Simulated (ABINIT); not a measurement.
# SrO (Fm-3m) in ABINIT: further runs

Runs on SrO. Level: PBE. Tasks: relaxation of cell and atoms.

All numbers are computed with ABINIT 10.8.3 (patched build); they aren't measurements. Logs are shortened: lines on timing, memory, paths and dates and some standing lists are left out, and cuts for length are marked. The log counts tension as positive stress, the text compression.

## (1) The crystal as given

It takes space group Fm-3m (No. 225, cubic). Conventional cell: a = 5.133 Å, b = 5.133 Å, c = 5.133 Å, α = 90.00°, β = 90.00°, γ = 90.00°. Sr (site symmetry m-3m) has 6 O at 2.57 Å as nearest neighbours. Around O (site symmetry m-3m) lie 6 Sr at 2.57 Å.

## (2) Relaxation of cell and atoms, PBE, target pressure 20 GPa, at which the enthalpy is minimised

run.abi reads:

```
# Pseudopotentials
pp_dirpath "./"
pseudos "Sr.GGA_PBE-JTH.xml, O.GGA_PBE-JTH.xml"

# Structure
acell 3.6292962651 3.6292962651 3.6292962651 Angstrom
rprim
     0.0000000000     0.7071067812     0.7071067812
     0.7071067812     0.0000000000     0.7071067812
     0.7071067812     0.7071067812     0.0000000000
ntypat 2
znucl 38 8
natom 2
typat 1 2
xred
     0.5000000000     0.5000000000     0.5000000000
     0.0000000000     0.0000000000     0.0000000000
chkprim 0
chksymtnons 0
tolsym 1.0e-6

# Plane-wave basis
ecut 23.0
pawecutdg 45.0
pawxcdev 0

# k points
kptopt 1
ngkpt 9 9 9
nshiftk 1
shiftk 0.0 0.0 0.0

# Exchange and correlation
ixc 11

# Bands and occupations
nband 12
occopt 3
tsmear 0.05 eV

# SCF cycle
nstep 100
tolvrs 1.0e-9

# Output
iomode 3
prtwf 0
prtden 0
prteig 0
prtebands 0

# Relaxation
ionmov 2
ntime 60
tolmxf 0.0002
optcell 2
dilatmx 1.08
ecutsm 0.5
strtarget 3*-6.797862e-04 3*0.0
```

Potentials or basis: JTH PAW PBE v2.0.

Command:

```bash
> abinit run.abi > log 2>&1
```

run.abo:

```text
.Version 10.8.3 of ABINIT
 Symmetries : space group Fm -3 m (#225); Bravais cF (face-center cubic)
================================================================================
 Values of the parameters that define the memory need of the present run
     intxc =       0    ionmov =       2      iscf =      17    lmnmax =      18
     lnmax =       6     mgfft =      32  mpssoang =       3    mqgrid =    3001
     natom =       2  nloc_mem =       2    nspden =       1   nspinor =       1
    nsppol =       1      nsym =      48    n1xccc =       1    ntypat =       2
    occopt =       3   xclevel =       2
       mpw =        1530          nfft =       32768          nkpt =          35
 PAW method is used; the additional fine FFT grid is defined by:
   mgfftf=        48    nfftf =    110592
================================================================================
================================================================================

--------------------------------------------------------------------------------
------------- Echo of variables that govern the present computation ------------
--------------------------------------------------------------------------------
 -outvars: echo values of preprocessed input variables --------
            acell      6.8583759708E+00  6.8583759708E+00  6.8583759708E+00 Bohr
              amu      8.76200000E+01  1.59994000E+01
          chkprim           0
      chksymtnons           0
          dilatmx      1.08000000E+00
             ecut      2.30000000E+01 Hartree
           ecutsm      5.00000000E-01 Hartree
           ionmov           2
              ixc          11
         kptrlatt        9    0    0      0    9    0      0    0    9
          kptrlen      6.17253837E+01
            natom           2
            nband          12
            ngfft          32      32      32
          ngfftdg          48      48      48
             nkpt          35
            nstep         100
             nsym          48
            ntime          60
           ntypat           2
           occopt           3
          optcell           2
        pawecutdg      4.50000000E+01 Hartree
         pawxcdev           0
           prtden           0
        prtebands           0
           prteig           0
            prtwf           0
            rprim      0.0000000000E+00  7.0710678120E-01  7.0710678120E-01
                       7.0710678120E-01  0.0000000000E+00  7.0710678120E-01
                       7.0710678120E-01  7.0710678120E-01  0.0000000000E+00
          spgroup         225
        strtarget     -6.79786200E-04 -6.79786200E-04 -6.79786200E-04
                       0.00000000E+00  0.00000000E+00  0.00000000E+00
           tolmxf      2.00000000E-04
           tolsym      1.00000000E-06
           tolvrs      1.00000000E-09
           tsmear      1.83746611E-03 Hartree
            typat      1  2
           useylm           1
           xangst      2.5663000000E+00  2.5663000000E+00  2.5663000000E+00
                       0.0000000000E+00  0.0000000000E+00  0.0000000000E+00
            xcart      4.8496041570E+00  4.8496041570E+00  4.8496041570E+00
                       0.0000000000E+00  0.0000000000E+00  0.0000000000E+00
             xred      5.0000000000E-01  5.0000000000E-01  5.0000000000E-01
                       0.0000000000E+00  0.0000000000E+00  0.0000000000E+00
            znucl       38.00000    8.00000

================================================================================

 chkinp: Checking input parameters for consistency.

================================================================================
== DATASET  1 ==================================================================

--- !DatasetInfo
iteration_state: {dtset: 1, }
dimensions: {natom: 2, nkpt: 35, mband: 12, nsppol: 1, nspinor: 1, nspden: 1, mpw: 1530, }
cutoff_energies: {ecut:  23.0, pawecutdg:  45.0, }
electrons: {nelect:   1.60000000E+01, charge:   0.00000000E+00, occopt:   3.00000000E+00, tsmear:   1.83746611E-03, }
meta: {optdriver: 0, ionmov: 2, optcell: 2, iscf: 17, paral_kgb: 0, }
...

 Exchange-correlation functional for the present dataset will be:
  GGA: Perdew-Burke-Ernzerhof functional - ixc=11
  J.P.Perdew, K.Burke, M.Ernzerhof, PRL 77, 3865 (1996)

 Real(R)+Recip(G) space primitive vectors, cartesian coordinates (Bohr,Bohr^-1):
 R(1)=  0.0000000  4.8496042  4.8496042  G(1)= -0.1031012  0.1031012  0.1031012
 R(2)=  4.8496042  0.0000000  4.8496042  G(2)=  0.1031012 -0.1031012  0.1031012
[... 34 lines left out ...]
================================================================================

=== [ionmov= 2] Broyden-Fletcher-Goldfarb-Shanno method (forces)
================================================================================

--- Iteration: ( 1/60) Internal Cycle: (1/1)
--------------------------------------------------------------------------------

---SELF-CONSISTENT-FIELD CONVERGENCE--------------------------------------------
[... 374 lines left out ...]
  0.00000000000000E+00  4.64723177528285E+00  4.64723177528285E+00
  4.64723177528285E+00  0.00000000000000E+00  4.64723177528285E+00
  4.64723177528285E+00  4.64723177528285E+00  0.00000000000000E+00
 Unitary Cell Volume (ucvol) [Bohr^3]=  2.00730328123493E+02
 Angles (23,13,12)= [degrees]
  6.00000000000000E+01  6.00000000000000E+01  6.00000000000000E+01
 Lengths [Bohr]
  6.57217820409620E+00  6.57217820409620E+00  6.57217820409620E+00
 Stress tensor in cartesian coordinates (strten) [Ha/bohr^3]
 -6.73904341894627E-04  0.00000000000000E+00  0.00000000000000E+00
  0.00000000000000E+00 -6.73904341894628E-04  0.00000000000000E+00
  0.00000000000000E+00  0.00000000000000E+00 -6.73904341894625E-04
 Total energy (etotal) [Ha]= -4.73043500878099E+01

 Difference of energy with previous step (new-old):
           Absolute (Ha)=-1.83619E-03
           Relative     =-3.88173E-05

--- Iteration: ( 5/60) Internal Cycle: (1/1)
--------------------------------------------------------------------------------

---SELF-CONSISTENT-FIELD CONVERGENCE--------------------------------------------
[... 89 lines left out ...]
 Difference of energy with previous step (new-old):
           Absolute (Ha)= 1.39230E-04
           Relative     = 2.94328E-06

 At Broyd/MD step   5, gradients are converged :
  max grad (force/stress) = 1.0280E-05 < tolmxf= 2.0000E-04 ha/bohr (free atoms)

================================================================================

 ----iterations are completed or convergence reached----

 Mean square residual over all n,k,spin=   10.545E-13; max=  58.457E-12
 reduced coordinates (array xred) for    2 atoms
       0.500000000000      0.500000000000      0.500000000000
       0.000000000000      0.000000000000      0.000000000000
 rms dE/dt=  0.0000E+00; max dE/dt=  0.0000E+00; dE/dt below (all hartree)
    1       0.000000000000      0.000000000000      0.000000000000
    2       0.000000000000      0.000000000000      0.000000000000

 cartesian coordinates (angstrom) at end:
    1      2.45836874145071     2.45836874145071     2.45836874145071
    2      0.00000000000000     0.00000000000000     0.00000000000000

 cartesian forces (hartree/bohr) at end:
    1     -0.00000000000000    -0.00000000000000    -0.00000000000000
    2     -0.00000000000000    -0.00000000000000    -0.00000000000000
 frms,max,avg= 0.0000000E+00 0.0000000E+00   0.000E+00  0.000E+00  0.000E+00 h/b

 cartesian forces (eV/Angstrom) at end:
    1     -0.00000000000000    -0.00000000000000    -0.00000000000000
    2     -0.00000000000000    -0.00000000000000    -0.00000000000000
 frms,max,avg= 0.0000000E+00 0.0000000E+00   0.000E+00  0.000E+00  0.000E+00 e/A
 length scales=  6.569932238578  6.569932238578  6.569932238578 bohr
              =  3.476658415474  3.476658415474  3.476658415474 angstroms
 Fermi (or HOMO) energy (hartree) =   0.27542   Average Vxc (hartree)=  -0.39769
 Eigenvalues (hartree) for nkpt=  35  k points:
 kpt#   1, nband= 12, wtk=  0.00137, kpt=  0.0000  0.0000  0.0000 (reduced coord)
  -0.96133   -0.34901   -0.27970   -0.27970   -0.27970    0.21040    0.21040    0.21040
   0.39645    0.45088    0.45088    0.45088
      occupation numbers for kpt#   1
   2.00000    2.00000    2.00000    2.00000    2.00000    2.00000    2.00000    2.00000
   0.00000    0.00000    0.00000    0.00000
 prteigrs : prtvol=0 or 1, do not print more k-points.

--- !EnergyTerms
iteration_state     : {dtset: 1, itime: 5, icycle: 1, }
comment             : Components of total free energy in Hartree
kinetic             :  1.72912475475772E+01
hartree             :  7.90052014807884E+00
xc                  : -9.98292267459748E+00
Ewald energy        : -4.05922864012870E+01
psp_core            :  2.22706546222121E+00
local_psp           : -2.91422208535947E+01
PAW spherical_terms :  4.99438301545266E+00
internal            : -4.73042137561492E+01
'-kT*entropy'       :  1.24933072467357E-15
total_energy        : -4.73042137561492E+01
total_energy_eV     : -1.28721323158102E+03
...

--- !EnergyTermsDC
iteration_state     : {dtset: 1, itime: 5, icycle: 1, }
comment             : '"Double-counting" decomposition of free energy'
band_energy         : -3.31774154267402E+00
Ewald energy        : -4.05922864012870E+01
psp_core            :  2.22706546222121E+00
xc_dc               : -7.00317950612745E+00
PAW spherical_terms :  1.38193112997060E+00
internal            : -4.73042108578967E+01
'-kT*entropy'       :  1.24933072467357E-15
total_energy_dc     : -4.73042108578967E+01
total_energy_dc_eV  : -1.28721315271555E+03
...

--- !EnergyTermsWithPAWCore
iteration_state     : {dtset: 1, itime: 5, icycle: 1, }
comment             : 'Components of total free energy, including PAW core contributions'
Total energy        : -3.25492663104358E+03
Total energy DC     : -3.25492662814532E+03
Total energy (eV)   : -8.85710657596565E+04
Total energy DC (eV): -8.85710656807910E+04
...

 Cartesian components of stress tensor (hartree/bohr^3)
  sigma(1 1)= -6.79683400E-04  sigma(3 2)=  0.00000000E+00
  sigma(2 2)= -6.79683400E-04  sigma(3 1)=  0.00000000E+00
  sigma(3 3)= -6.79683400E-04  sigma(2 1)=  0.00000000E+00

-Cartesian components of stress tensor (GPa)         [Pressure=  1.9997E+01 GPa]
- sigma(1 1)= -1.99969760E+01  sigma(3 2)=  0.00000000E+00
- sigma(2 2)= -1.99969760E+01  sigma(3 1)=  0.00000000E+00
- sigma(3 3)= -1.99969760E+01  sigma(2 1)=  0.00000000E+00

== END DATASET(S) ==============================================================
================================================================================

 -outvars: echo values of variables after computation  --------
            acell      6.5699322386E+00  6.5699322386E+00  6.5699322386E+00 Bohr
           etotal     -4.7304210858E+01
            fcart     -0.0000000000E+00 -0.0000000000E+00 -0.0000000000E+00
                      -0.0000000000E+00 -0.0000000000E+00 -0.0000000000E+00
            rprim      0.0000000000E+00  7.0710678119E-01  7.0710678119E-01
                       7.0710678119E-01  0.0000000000E+00  7.0710678119E-01
                       7.0710678119E-01  7.0710678119E-01  0.0000000000E+00
           strten     -6.7968339986E-04 -6.7968339986E-04 -6.7968339986E-04
                       0.0000000000E+00  0.0000000000E+00  0.0000000000E+00
           xangst      2.4583687415E+00  2.4583687415E+00  2.4583687415E+00
                       0.0000000000E+00  0.0000000000E+00  0.0000000000E+00
             xred      5.0000000000E-01  5.0000000000E-01  5.0000000000E-01
                       0.0000000000E+00  0.0000000000E+00  0.0000000000E+00
 Calculation completed.
```

Run time: 72 s. Hardware: 1 thread of Arm Neoverse V2, shared host; peak memory 0.13 GiB.

Results:

```
Free energy                                            : -1287.2132 eV
Relaxed volume                                         : 14.86 Å³/atom
Relaxed cell                                           : a = 3.477 Å, b = 3.477 Å, c = 3.477 Å, α = 60.00°, β = 60.00°, γ = 60.00°
Space group after relaxing (to 0.05 Å)                 : Fm-3m (No. 225)
Energy change on relaxing (the enthalpy is what falls) : +136.4 meV/atom
Ionic steps                                            : 5
Pressure after relaxing                                : 20.0 GPa
Band gap on the k mesh                                 : 3.23 eV, direct
Valence electrons inside the program's atomic spheres  : Sr 7.41; O 4.56
```

The path:
| step | energy change (eV) | largest force (eV/Å) | pressure (GPa) | volume (Å³) |
| --- | --- | --- | --- | --- |
| 1 | 0.0000 | 0.0000 | 3.19 | 33.80 |
| 2 | 0.0632 | 0.0000 | 8.91 | 32.09 |
| 3 | 0.3190 | 0.0000 | 22.03 | 29.36 |
| 4 | 0.2690 | 0.0000 | 19.83 | 29.75 |
| 5 | 0.2728 | 0.0000 | 20.00 | 29.71 |

Final structure:
```xyz
2
Lattice="0.0000 2.4584 2.4584 2.4584 0.0000 2.4584 2.4584 2.4584 0.0000" Properties=species:S:1:pos:R:3 pbc="T T T"
Sr    2.4584    2.4584    2.4584
O     0.0000    0.0000    0.0000
```

Caveat: an odd mesh through Γ misses points on the zone boundary, where band edges often lie.

## (3) Relaxation of cell and atoms, PBE, target pressure 30 GPa, at which the enthalpy is minimised

run.abi, as its differences from that of step 2:

```diff
@@ -58,2 +58,2 @@
 ecutsm 0.5
-strtarget 3*-6.797862e-04 3*0.0
+strtarget 3*-1.019679e-03 3*0.0
```

Potentials or basis: JTH PAW PBE v2.0.

Command:

```bash
> abinit run.abi > log 2>&1
```

run.abo:

```text
.Version 10.8.3 of ABINIT
 Symmetries : space group Fm -3 m (#225); Bravais cF (face-center cubic)
================================================================================
 Values of the parameters that define the memory need of the present run
     intxc =       0    ionmov =       2      iscf =      17    lmnmax =      18
     lnmax =       6     mgfft =      32  mpssoang =       3    mqgrid =    3001
     natom =       2  nloc_mem =       2    nspden =       1   nspinor =       1
    nsppol =       1      nsym =      48    n1xccc =       1    ntypat =       2
    occopt =       3   xclevel =       2
       mpw =        1530          nfft =       32768          nkpt =          35
 PAW method is used; the additional fine FFT grid is defined by:
   mgfftf=        48    nfftf =    110592
================================================================================
================================================================================

--------------------------------------------------------------------------------
[... 691 lines left out ...]
- sigma(1 1)= -2.99893576E+01  sigma(3 2)=  0.00000000E+00
- sigma(2 2)= -2.99893576E+01  sigma(3 1)=  0.00000000E+00
- sigma(3 3)= -2.99893576E+01  sigma(2 1)=  0.00000000E+00

== END DATASET(S) ==============================================================
================================================================================

 -outvars: echo values of variables after computation  --------
            acell      6.4532873862E+00  6.4532873862E+00  6.4532873862E+00 Bohr
           etotal     -4.7295371456E+01
            fcart     -0.0000000000E+00 -0.0000000000E+00 -0.0000000000E+00
                      -0.0000000000E+00 -0.0000000000E+00 -0.0000000000E+00
            rprim      0.0000000000E+00  7.0710678119E-01  7.0710678119E-01
                       7.0710678119E-01  0.0000000000E+00  7.0710678119E-01
                       7.0710678119E-01  7.0710678119E-01  0.0000000000E+00
           strten     -1.0193175454E-03 -1.0193175454E-03 -1.0193175454E-03
                       0.0000000000E+00  0.0000000000E+00  0.0000000000E+00
           xangst      2.4147220114E+00  2.4147220114E+00  2.4147220114E+00
                       0.0000000000E+00  0.0000000000E+00  0.0000000000E+00
             xred      5.0000000000E-01  5.0000000000E-01  5.0000000000E-01
                       0.0000000000E+00  0.0000000000E+00  0.0000000000E+00
 Calculation completed.
```

It took 75 s on 1 thread of Arm Neoverse V2, shared host; peak memory 0.13 GiB.

Results:

| Quantity | Value |
| --- | --- |
| Free energy | -1286.9726 eV |
| Relaxed volume | 14.08 Å³/atom |
| Relaxed cell | a = 3.415 Å, b = 3.415 Å, c = 3.415 Å, α = 60.00°, β = 60.00°, γ = 60.00° |
| Space group after relaxing (to 0.05 Å) | Fm-3m (No. 225) |
| Energy change on relaxing (the enthalpy is what falls) | +256.7 meV/atom |
| Ionic steps | 5 |
| Pressure after relaxing | 30.0 GPa |
| Band gap on the k mesh | 3.10 eV, direct |
| Valence electrons inside the program's atomic spheres | Sr 7.44; O 4.56 |

The path:
```csv
step,energy change (eV),largest force (eV/Å),pressure (GPa),volume (Å³)
1,0.0000,0.0000,3.19,33.80
2,0.1306,0.0000,13.01,31.11
3,0.6304,0.0000,34.46,27.58
4,0.5018,0.0000,29.54,28.22
5,0.5133,0.0000,29.99,28.16
```

Final structure:
```yaml
crystal:
  lattice:
    - [0.00000, 2.41472, 2.41472]
    - [2.41472, 0.00000, 2.41472]
    - [2.41472, 2.41472, 0.00000]
  atoms:
    - { symbol: Sr, position: [0.50000, 0.50000, 0.50000] }
    - { symbol: O, position: [0.00000, 0.00000, 0.00000] }
```

Caveat: the volume moved by over 15 %; an odd mesh through Γ misses points on the zone boundary, where band edges often lie.
